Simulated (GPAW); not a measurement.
Runs of GPAW 26.7.0 on Pb. It takes space group Fm-3m (No. 225, cubic). Conventional cell: a = 4.950 Å, b = 4.950 Å, c = 4.950 Å, α = 90.00°, β = 90.00°, γ = 90.00°. Around Pb (site symmetry m-3m) lie 12 Pb at 3.50 Å. 

| task | level | potentials or basis | spin | cell | k mesh | smearing | eigensolver | k mesh for the DOS | dos width | optimizer | fmax | gap on the mesh (eV) | pressure (GPa) |
| --- | --- | --- | --- | --- | --- | --- | --- | --- | --- | --- | --- | --- | --- |
| density of states | BLYP+D4 | PAW data sets generated in the run's folder for this functional, pw | off | as given | 9 × 9 × 9 | improved-tetrahedron-method | davidson | 13 × 13 × 13 | 0.1 eV | - | - | none | (a) |
| relaxation of cell and atoms | revPBE+D4 | the program's PAW data sets (release 1.2.1) made for this functional, pw | off | relaxed | 9 × 9 × 9 | fermi-dirac 0.05 eV | - | - | - | LBFGS | 0.01 eV/Å | none | 0.0 |
| band structure | PBEsol | PAW data sets generated in the run's folder for this functional, pw | off | as given | 9 × 9 × 9 | fermi-dirac 0.05 eV | - | - | - | - | - | - | -0.9 |
| band structure | PBEsol | PAW data sets generated in the run's folder for this functional, pw | SOC, no magnetisation | as given | 7 × 7 × 7 | fermi-dirac 0.05 eV | - | - | - | - | - | - | -0.2 |

Alike in all rows: cutoff (eV) 600.

**Question.** Fill in the values left out.

**Answer.** (a) 1.8.

Caveats: pairwise dispersion overbinds metals, which lowers pressure and volume (some runs); the real-space grid changes only in steps as the cell moves (some runs); spin-orbit coupling is left out, which moves the levels of the heavy elements (some runs); spin-orbit coupling was added after a scalar SCF, so levels and gaps hold it while energy, forces, pressure and moments don't (some runs); this program's spin-orbit splittings come out too wide for heavy elements (some runs).

A k mesh can miss the band edges, and rows without SOC leave out spin-orbit coupling on Pb.

A gap of «none» marks a metal or a gap under the smearing width.

Runs at the PBE level aren't shown here.

Run times: 4 timed runs behind this took 13 to 26 s of wall time each, on one thread of Arm Neoverse V1. Of these: revPBE+D4 cell relaxation, 13 s; PBEsol band structure (2 runs), 18 to 22 s each. Each time covers all that its run computed. The hosts were shared, so the times are rough.
